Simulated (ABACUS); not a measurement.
TiRu:

```xyz
2
Lattice="3.0670 0.0000 0.0000 0.0000 3.0670 0.0000 0.0000 0.0000 3.0670" Properties=species:S:1:pos:R:3 pbc="T T T"
Ru    0.0000    0.0000    0.0000
Ti    1.5335    1.5335    1.5335
```

| Item | Value |
| --- | --- |
| Program | ABACUS 3.10.1 |
| Task | single point |
| Functional | PBE |
| Potentials or basis | PseudoDojo NC SR 0.4.1 PBE standard |
| Cutoff | 1361 eV |
| Density cutoff | 5442 eV |
| Basis | DZP LCAO (the cutoffs set its grid) |
| k mesh | 9 × 9 × 9 |
| Occupations | fermi-dirac, width 0.05 eV |
| Spin | no spin polarisation |

On this cell: pressure 4.3 GPa; largest force zero by symmetry; band gap on the k mesh none (metal or under the smearing width).

The same run follows on a disturbed copy (atoms moved at random, drawn with an rms of 0.05 Å):

```
Ru Ti
1.0
     3.06700    0.00000    0.00000
     0.00000    3.06700    0.00000
     0.00000    0.00000    3.06700
Ru Ti
1 1
Direct
  0.98880 0.01720 0.99816
  0.48661 0.48648 0.50105
```

Task: What changes?

Result: The energy (extrapolated to zero smearing) moves by +13.8 meV/atom; pressure 4.8 GPa; largest force 0.590 eV/Å; band gap on the k mesh none (metal or under the smearing width).

Forces on the atoms (eV/Å):
```
Ru  -0.042 -0.586  0.055
Ti   0.042  0.586 -0.055
```

Stress tensor (GPa, compression positive):
```
 4.90  0.03  0.00
 0.03  4.63 -0.04
 0.00 -0.04  4.92
```

Caveats: the atomic orbitals were generated for these runs and aren't a published set; the basis of atomic orbitals isn't converged, which shifts pressures, moduli and gaps.

Cost: of two timed runs behind this (PBE single point; inputs of 2 atoms), the shorter needed 6.7 s of wall time and the longer 17 s, on 4 MPI ranks of AMD EPYC 7B13 (Zen 3). Launch command: `OMP_NUM_THREADS=1 mpirun -np 4 abacus > log`. The hosts were shared with other jobs, which can slow a run.
